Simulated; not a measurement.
## ThTe: one input, then a changed one

The cell is COD entry 9008792, as deposited and not checked against the literature; nothing was relaxed. The listed cell was then made from it by scaling, straining or moving an atom.

First run: DFT, PBE, all-electron PAW with datasets made for the crystal, scalar-relativistic.

```yaml
crystal:
  lattice:
    - [3.8897488575, 0.0, 0.0]
    - [0.0, 3.8897488575, 0.0]
    - [0.0, 0.0, 3.8897488575]
  atoms:
    - { symbol: Th, position: [0.0, 0.0, 0.0] }
    - { symbol: Te, position: [0.5, 0.5, 0.5] }
kpoints:
  mp_grid: { grid: [9, 9, 9] }
scf:
  occupations: { method: fermi_dirac, width: 0.05 }
hamiltonian:
  xc: pbe
  pseudopotentials: { kind: all_electron, datasets: crystal }
output:
  forces: true
  stress: true
  eigenvalues: true
  efg: { contact_densities: true }
```

Result: converged; pressure -2.19 GPa; no gap on the k mesh; 10 SCF iterations.

No spin–orbit coupling, which matters for the heavy atoms here.

The input is then changed:

```diff
@@ -8,7 +8,7 @@
     - { symbol: Te, position: [0.5, 0.5, 0.5] }
 kpoints:
-  mp_grid: { grid: [9, 9, 9] }
+  mp_grid: { grid: [4, 4, 4] }
 scf:
-  occupations: { method: fermi_dirac, width: 0.05 }
+  occupations: { method: methfessel_paxton, width: 0.15 }
 hamiltonian:
   xc: pbe
```

(1) Predict the outcome of the changed run.

Answers

(1) It converged; energy at zero smearing +86.9 meV/atom from the first run; pressure -1.25 GPa; no gap on the k mesh; 9 SCF iterations.

Timing: of two timed runs behind this (inputs of 2 atoms), the shorter needed 4.6 s of wall time and the longer 10 s, on one thread of Intel Xeon Platinum 8488C (Sapphire Rapids). Launch command: `dft run input.yaml --threads 1 --pin off --max-ram 2048MiB --backend cpu --events-out ev --progress --plain --runs-dir out`. The hosts were shared with other jobs. The program was a development build.
